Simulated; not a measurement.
Level of theory: DFT PBE, scalar-relativistic, plane waves, PAW. Settings: cutoff 420 eV, Γ-centred meshes spaced at most about 0.3 Å⁻¹ (2π included), Gaussian smearing. No spin polarisation.

All energies are static (0 K, no zero-point motion).

Two relaxed structures of SiC:

1.

```yaml
crystal:
  lattice:
    - [3.09474, 0.00000, 0.00000]
    - [-1.54737, 2.68012, 0.00000]
    - [0.00000, 0.00000, 15.18813]
  atoms:
    - { symbol: Si, position: [0.33333, 0.66667, 0.14229] }
    - { symbol: Si, position: [0.66667, 0.33333, 0.64229] }
    - { symbol: Si, position: [0.00000, 0.00000, 0.47552] }
    - { symbol: Si, position: [0.00000, 0.00000, 0.97552] }
    - { symbol: Si, position: [0.66667, 0.33333, 0.30877] }
    - { symbol: Si, position: [0.33333, 0.66667, 0.80877] }
    - { symbol: C, position: [0.00000, 0.00000, 0.35016] }
    - { symbol: C, position: [0.00000, 0.00000, 0.85016] }
    - { symbol: C, position: [0.33333, 0.66667, 0.01732] }
    - { symbol: C, position: [0.66667, 0.33333, 0.51732] }
    - { symbol: C, position: [0.66667, 0.33333, 0.18380] }
    - { symbol: C, position: [0.33333, 0.66667, 0.68380] }
```

2.

```yaml
crystal:
  lattice:
    - [3.09412, 0.00000, 0.00000]
    - [-1.54706, 2.67959, 0.00000]
    - [0.00000, 0.00000, 10.12934]
  atoms:
    - { symbol: Si, position: [0.66667, 0.33333, 0.93784] }
    - { symbol: Si, position: [0.33333, 0.66667, 0.43784] }
    - { symbol: Si, position: [0.00000, 0.00000, 0.68790] }
    - { symbol: Si, position: [0.00000, 0.00000, 0.18790] }
    - { symbol: C, position: [0.66667, 0.33333, 0.74981] }
    - { symbol: C, position: [0.33333, 0.66667, 0.24981] }
    - { symbol: C, position: [0.00000, 0.00000, 0.50045] }
    - { symbol: C, position: [0.00000, 0.00000, 0.00045] }
```

Task: Which form is favoured at zero pressure, and by what margin per atom?

Result: They are level within the accuracy (under 1 meV/atom apart). Cell 1 has space group P6_3mc (No. 186), 10.5 Å³/atom and a gap of 2.03 eV on its mesh; cell 2 has space group P6_3mc (No. 186), 10.5 Å³/atom and a gap of 2.22 eV. In cell 1, around Si on its first site lie 4 C at 1.89–1.90 Å; Si on its second site has 4 C at 1.90 Å; C on its first site is surrounded by 4 Si at 1.89–1.90 Å; 3 more sites not described. In cell 2, Si on its first site has 4 C at 1.90 Å; around Si on its second site lie 4 C at 1.89–1.90 Å; around C on its first site lie 4 Si at 1.89–1.90 Å; 1 more site not described. Origin: cell 1, reached from a cell as deposited in COD, among other starts; cell 2, reached from a Materials Project cell. Checks on cell 1: no imaginary mode at Γ (other wave vectors untested).

Kohn–Sham gaps at this level usually fall short of measured ones.
